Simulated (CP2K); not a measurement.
A run of CP2K 2026.2 is set up as follows.

Contents of ti2pd_scf.inp:

```
&GLOBAL
  PROJECT ti2pd_scf
  RUN_TYPE ENERGY_FORCE
  PRINT_LEVEL LOW
&END GLOBAL
&FORCE_EVAL
  METHOD QS
  STRESS_TENSOR ANALYTICAL
  &DFT
    BASIS_SET_FILE_NAME BASIS_MOLOPT_UZH
    POTENTIAL_FILE_NAME POTENTIAL_UZH
    &MGRID
      CUTOFF 500
      REL_CUTOFF 60
      NGRIDS 4
    &END MGRID
    &QS
      METHOD GPW
      EPS_DEFAULT 1.0E-10
    &END QS
    &KPOINTS
      SCHEME MONKHORST-PACK 12 12 12
      GAMMA_CENTERED T
      SYMMETRY T
      SYMMETRY_BACKEND SPGLIB
    &END KPOINTS
    &SCF
      SCF_GUESS ATOMIC
      EPS_SCF 1.0E-6
      MAX_SCF 100
      ADDED_MOS 21
      CHOLESKY OFF
      EPS_EIGVAL 1.0E-7
      &DIAGONALIZATION ON
        ALGORITHM STANDARD
      &END DIAGONALIZATION
      &MIXING ON
        METHOD BROYDEN_MIXING
        ALPHA 0.4
        BETA 1.5
        NBUFFER 8
      &END MIXING
      &SMEAR ON
        METHOD FERMI_DIRAC
        ELECTRONIC_TEMPERATURE [K] 580.226
      &END SMEAR
    &END SCF
    &XC
      &XC_FUNCTIONAL PBE
      &END XC_FUNCTIONAL
    &END XC
    &PRINT
      &KPOINTS ON
      &END KPOINTS
      &MULLIKEN ON
      &END MULLIKEN
      &MO ON
        ENERGIES T
        OCCUPATION_NUMBERS T
        &EACH
          QS_SCF 0
        &END EACH
        ADD_LAST NUMERIC
      &END MO
      &LOWDIN ON
      &END LOWDIN
      &HIRSHFELD ON
        SHAPE_FUNCTION DENSITY
      &END HIRSHFELD
    &END PRINT
  &END DFT
  &SUBSYS
    &CELL
      A 5.4813117955 0.0000000000 0.0000000000
      B 3.7393747637 4.0077244637 0.0000000000
      C -4.6103432796 -2.0038622318 2.1849599539
      PERIODIC XYZ
    &END CELL
    &COORD
      SCALED
      Pd  -0.0078280000 -0.0155880000 -0.0153680000
      Ti  0.6699220000 0.6649830000 0.0153610000
      Ti  0.3373810000 0.3511350000 0.0087510000
    &END COORD
    &KIND Pd
      BASIS_SET TZVP-MOLOPT-PBE-GTH-q18
      POTENTIAL GTH-PBE-q18
    &END KIND
    &KIND Ti
      BASIS_SET TZVP-MOLOPT-PBE-GTH-q12
      POTENTIAL GTH-PBE-q12
    &END KIND
    &PRINT
      &ATOMIC_COORDINATES ON
      &END ATOMIC_COORDINATES
      &CELL ON
      &END CELL
      &SYMMETRY ON
      &END SYMMETRY
    &END PRINT
  &END SUBSYS
  &PRINT
    &FORCES ON
    &END FORCES
    &STRESS_TENSOR ON
    &END STRESS_TENSOR
  &END PRINT
&END FORCE_EVAL
```

Potentials or basis: POTENTIAL_UZH Pd GTH-PBE-q18, Ti GTH-PBE-q12; TZVP-MOLOPT-PBE-GTH basis.

Command:

```sh
$ OMP_NUM_THREADS=1 cp2k.psmp -i ti2pd_scf.inp -o ti2pd_scf.out
```

**Question.** Estimate the Hirshfeld charges.

**Answer.** Pd +0.29; Ti -0.14, -0.15 e.

**Question.** What does it give for the Mulliken charges?

**Answer.** Pd -0.27; Ti +0.15, +0.13 e.

**Question.** Predict the largest force.

**Answer.** 0.940 eV/Å.

Stress tensor (GPa, compression positive):
```
 2.88 -0.64  0.22
-0.64  3.51  0.07
 0.22  0.07  3.93
```

Caveat: the basis of atomic orbitals isn't converged, which shifts pressures, moduli and gaps.

Timing: the PBE single point behind this (3 atoms in its input) took 19 min (wall time) on one thread of Arm Neoverse N1. The host was shared, so the time is rough.
